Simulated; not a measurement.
**SrTiO3: excitons and shallow donors from band masses and screening**

These are results of DFT PBE, scalar-relativistic, plane waves, PAW, not measurements.

Plane waves to 420 eV, a k mesh through Γ of 8×8×8 on the computed 10-atom cell and Gaussian smearing (0.02 eV); no spin polarisation.

Relaxed cell: I4/mcm, a = 5.555 Å, b = 5.555 Å, c = 7.893 Å, α = 90.00°, β = 90.00°, γ = 90.00°, 10 atoms in the primitive cell. Whether it is the stable form of this composition wasn't checked.

The calculation gives a Kohn–Sham gap of 1.93 eV, an electron mass of 0.625 mₑ and a hole mass of 1.58 mₑ (harmonic means over x, y, z and over the bands degenerate at each edge), and ε∞ = 6.41 (independent particles, mean of the diagonal). Masses and screening differ among the axes, which the isotropic model averages.

Estimate the binding energy and radius of a Wannier–Mott exciton and of a shallow donor, and say whether the hydrogenic model can hold.

The reduced mass is μ = mₙmₕ/(mₙ + mₕ) = 0.448 mₑ, with mₙ and mₕ the band masses. With E_b = 13.606 eV × μ/ε² and a = 0.529 Å × ε/μ (μ in mₑ) the exciton has E_b = 148 meV and a = 7.6 Å. For a donor μ is the electron mass: 207 meV and 5.4 Å. The radius isn't large against the shortest lattice vector (5.57 Å), so the continuum picture is doubtful and the numbers are only a scale. In a polar crystal the ions screen too, so a state bound more weakly than an optical phonon feels the larger static constant, which lowers the energy and widens the orbit. The other way, the small Kohn–Sham gap and the missing local fields make ε∞ too large and the masses tend to be too light, which underbinds. The edges lie at different points of the zone, so the exciton is indirect.

Cost: 4 runs of about 16 core-minutes in all, on Arm Neoverse V2 (shared hosts).